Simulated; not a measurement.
VPbO3:

```
Pb V O
1.0
     3.93257    0.00000    0.00000
     0.00000    3.93257    0.00000
     0.00000    0.00000    3.93257
Pb V O
1 1 3
Direct
  0.00000 0.00000 0.00000
  0.50000 0.50000 0.50000
  0.50000 0.00000 0.50000
  0.50000 0.50000 0.00000
  0.00000 0.50000 0.50000
```

The cell comes from a database or a generator and needn't be the stable form of this composition.

- Program: an electronic-structure code
- Task: single point
- Functional: PBE
- Potentials or basis: built-in PAW
- Cutoff: 420 eV (not typed: the program's choice for these potentials)
- k mesh: 7 × 7 × 7
- Occupations: fermi-dirac, width 0.05 eV
- Spin: collinear spin, ferromagnetic start
- Starting moments: [0.0, 2.0, 0.0, 0.0, 0.0] μB

On this cell: pressure -3.9 GPa; largest force zero by symmetry; net moment 0.88 μB per cell; site moments Pb -0.00; V +0.72; O -0.02 μB; band gap on the k mesh none (metal or under the smearing width).

The same run follows on a disturbed copy (atoms moved at random, drawn with an rms of 0.05 Å):

```
CELL_PARAMETERS angstrom
3.93257 0.00000 0.00000
0.00000 3.93257 0.00000
0.00000 0.00000 3.93257
ATOMIC_POSITIONS crystal
Pb 0.00497 0.00385 0.00594
V 0.48635 0.49982 0.51293
O 0.49318 0.00209 0.50697
O 0.49994 0.50326 0.99419
O 0.00318 0.49507 0.50835
```

Task: What does the disturbed cell give?

Result: The energy (extrapolated to zero smearing) moves by +4.3 meV/atom; pressure -3.0 GPa; largest force 0.379 eV/Å; net moment 0.89 μB per cell; site moments Pb -0.00; V +0.70; O -0.02 μB; band gap on the k mesh none (metal or under the smearing width).

Forces on the atoms (eV/Å):
```
Pb  -0.122 -0.011  0.036
V    0.266  0.019 -0.081
O    0.059 -0.077 -0.149
O   -0.062 -0.042  0.371
O   -0.141  0.111 -0.176
```

Stress tensor (GPa, compression positive):
```
-2.95 -0.04 -0.01
-0.04 -3.22  0.00
-0.01  0.00 -2.80
```

Caveats: semilocal functionals often make such compounds metallic where correlation or magnetic order opens a gap, which also shifts bond lengths.

Of two timed runs behind this (PBE single point; inputs of 5 atoms), the shorter needed 6.4 s of wall time and the longer 1.9 min, on 2 threads of Arm Neoverse N1. Launch command: `dft run input.yaml --threads 2 --pin off --max-ram 5120MiB --backend cpu --events-out ev --progress --plain --runs-dir out`. The hosts were shared, and the program was a development build.
